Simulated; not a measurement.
# YAlSi from LDA upwards

The starting cell is an entry of the Crystallography Open Database (2004):

```
CELL_PARAMETERS angstrom
1.99738 -5.14915 0.00000
1.99738 5.14915 0.00000
0.00000 0.00000 5.70850
ATOMIC_POSITIONS crystal
Y 0.69420 0.30580 0.25000
Y 0.30580 0.69420 0.75000
Al 0.00000 0.00000 0.00000
Al 0.00000 0.00000 0.50000
Si 0.40080 0.59920 0.25000
Si 0.59920 0.40080 0.75000
```

Atoms and cell were relaxed at zero pressure with plane-wave PAW DFT (one set of PAW datasets, made under PBE, for all functionals; 420 eV, r2SCAN 500 eV; 7×7×5 Γ-centred mesh, fermi-dirac occupations of width 0.100 eV; no spin polarisation, no spin-orbit coupling, no dispersion correction), keeping the symmetry (Cmcm, No. 63).

**Question.** Which functional gives the smallest cell, and how wide is the spread?

**Answer.** The relaxed conventional cells:

```tsv
functional	a (Å)	b (Å)	c (Å)	volume (Å³/atom)
LDA	3.945	10.110	5.628	18.70
PBEsol	3.977	10.192	5.672	19.16
PBE	4.005	10.307	5.726	19.70
r2SCAN	3.987	10.329	5.709	19.59
the entry	3.995	10.298	5.708	19.57
```

LDA gives the smallest volume and PBE the largest, 5.3 % more, the usual order, since LDA overbinds and PBE's gradient terms loosen the lattice. Against the entry's volume: LDA -4.4 %, PBEsol -2.1 %, PBE +0.7 %, r2SCAN +0.1 %; r2SCAN comes nearest.

Caveats: each relaxation keeps the start's symmetry, so a distorted cell may lie lower; computed cells are at 0 K with fixed nuclei, while the entry holds thermal expansion, often some tenths of a per cent in volume and more in soft crystals.

Cost: 5 timed runs behind this (inputs of 6 atoms) needed 6 to 34 s of wall time each (median 7.7 s), on 2 threads of AMD EPYC 9R45 (Zen 5). Launch command: `dft run input.yaml --threads 2 --pin off --max-ram 5632MiB --backend cpu --events-out ev --progress --plain --runs-dir out`. The hosts were shared with other jobs. The program was a development build.
